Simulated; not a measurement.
Input and command of a calculation (plane waves; scalar-relativistic PAW potentials unless the input names others):

```yaml
crystal:
  lattice:
    - [3.688849168, 0.0, 0.0]
    - [0.0, 4.1937913557, 0.0]
    - [0.0, 0.0, 31.3507275075]
  atoms:
    - { symbol: Ge, position: [0.75, 0.6238857346, 0.4589908566] }
    - { symbol: S, position: [0.25, 0.016156112, 0.4654624104] }
    - { symbol: S, position: [0.75, 0.516156112, 0.5345375896] }
    - { symbol: Ge, position: [0.25, 0.1238857346, 0.5410091434] }
  periodic: [true, true, false]
basis:
  ecutwfc: 420
kpoints:
  mp_grid: { grid: [8, 6, 1] }
hamiltonian:
  xc: pbe
  dispersion: d3bj
scf:
  max_iter: 50
output:
  forces: true
  eigenvalues: true
  stress: true
```

```bash
dft run input.yaml --threads 2 --pin off --max-ram 5120MiB --backend cpu --events-out ev --progress --plain --runs-dir out
```

Will this input run?

The program refuses it, because of no occupation method (scf.occupations: {"method": "gaussian", "width": 0.02} → not typed). With the sound run's settings it is accepted.

Abridged log:
```
Error: YAML parse error: `scf.occupations.method` is required: fixed only where the cell keeps a band gap throughout the run, explicit beside scf.occupations.values (under evaluate: without them), else a smearing such as fermi_dirac (scf.occupations.width is optional; its entry in the input reference gives the default)
```